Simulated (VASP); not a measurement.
A run of VASP 6.6.1 is set up as follows.

INCAR

```
SYSTEM = AlAs
  ALGO = Normal
  EDIFF = 1E-8
  ENCUT = 800
  GGA = PE
  ISIF = 2
  ISMEAR = 0
  LASPH = .TRUE.
  LCHARG = .FALSE.
  LEPSILON = .TRUE.
  LREAL = .FALSE.
  LWAVE = .FALSE.
  NELM = 100
  PREC = Accurate
  SIGMA = 0.01
```

The input KPOINTS:

```
k-points
0
G
  14 14 14
  0 0 0
```

Contents of POSCAR:

```
AlAs
1.0
    0.0000000000      2.8304000000      2.8304000000
    2.8304000000      0.0000000000      2.8304000000
    2.8304000000      2.8304000000      0.0000000000
As Al
1 1
Direct
    0.7500000000      0.7500000000      0.7500000000
    0.0000000000      0.0000000000      0.0000000000
```

Potentials or basis: VASP PAW PBE potentials, release 64 (As, Al).

Launch:

```console
$ cat potpaw_PBE.64/As/POTCAR potpaw_PBE.64/Al/POTCAR > POTCAR
$ mpirun -np 1 vasp_std > vasp.out
```

Question: Predict the electronic dielectric tensor (diagonal).

Answer: 9.31.

Question: Estimate the Born charges (mean of the diagonal).

Answer: As -2.12; Al +2.12 e.

Question: Estimate the band gap on the k mesh.

Answer: 1.44 eV, indirect (least direct gap 2.06 eV).

Born effective charge tensors (e):
atom 1, As
```
-2.12  0.00  0.00
 0.00 -2.12  0.00
 0.00  0.00 -2.12
```
atom 2, Al
```
2.12 0.00 0.00
0.00 2.12 0.00
0.00 0.00 2.12
```

**Measured values to compare with.**

A printed reference work, textbook reports, for a bulk crystal of AlAs: high-frequency dielectric constant 8.16.

Against the measured high-frequency dielectric constant of AlAs, 8.16 (a printed reference work, textbook), the calculated 9.31 is off by +14.1 %.

Run time: the VASP run behind this (2 atoms in its input) took 10 min of wall time on one MPI rank of Intel Xeon 6975P-C (Granite Rapids). The host was shared with other jobs, which can slow a run.
